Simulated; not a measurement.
Ni3Sn4: reading a single point

```
CELL_PARAMETERS angstrom
6.07305 2.01773 0.00000
6.07305 -2.01773 0.00000
1.22774 0.00000 -5.00602
ATOMIC_POSITIONS crystal
Ni 0.22000 0.22000 0.65000
Ni 0.78000 0.78000 0.35000
Sn 0.18000 0.18000 0.20000
Sn 0.82000 0.82000 0.80000
Ni 0.00000 0.00000 0.00000
Sn 0.42800 0.42800 0.32500
Sn 0.57200 0.57200 0.67500
```

The numbers come from plane-wave PAW DFT: PBEsol, spin-orbit coupling, 420 eV, 5×5×4 Γ-centred k points, gaussian occupations (width 0.0114 eV). Nothing was relaxed.

The state carries no moments; the state need not be the lowest.

Where is the largest force?

The largest is on Sn3 (and as large on other atoms): 1.81 eV/Å, components (-1.28, 0.00, 1.28). It makes 160° with the line to a nearest neighbour, Ni1 at 2.48 Å, pointing away from it.

What happens at the Fermi level?

It is a metal, with about 3.4 states/eV a cell as the mean within 0.25 eV of the Fermi level, mostly Sn p (43 %) and Ni d (42 %).

What is the formation energy?

-0.21 eV an atom against the elements' usual phases (free molecules for gases, crystals otherwise, with no correction for O₂ or N₂), so it is bound against them; other compounds may still compete. Relaxing would lower it.

Is the cell too large or too small?

The pressure is 1.7 GPa (compression positive), so with the atoms held at these fractions the cell would first expand; the forces are large, so a full relaxation may end otherwise. The principal stresses -1.2, 1.6, 4.7 GPa differ, so its shape would change too.

Give the Bader charges.

Bader charges in e: Ni -0.41, Sn +0.31. In the mean Sn gives up most and Ni takes most.

Origin: a database entry at a rescaled volume. Caveats: the k mesh is coarse if the cell is a metal; atoms or cell far from equilibrium; the SCF threshold is loose for a stress.

The run behind this (7 atoms in its input) took 1.8 min of wall time on 4 threads (processor not recorded). The program was a development build.
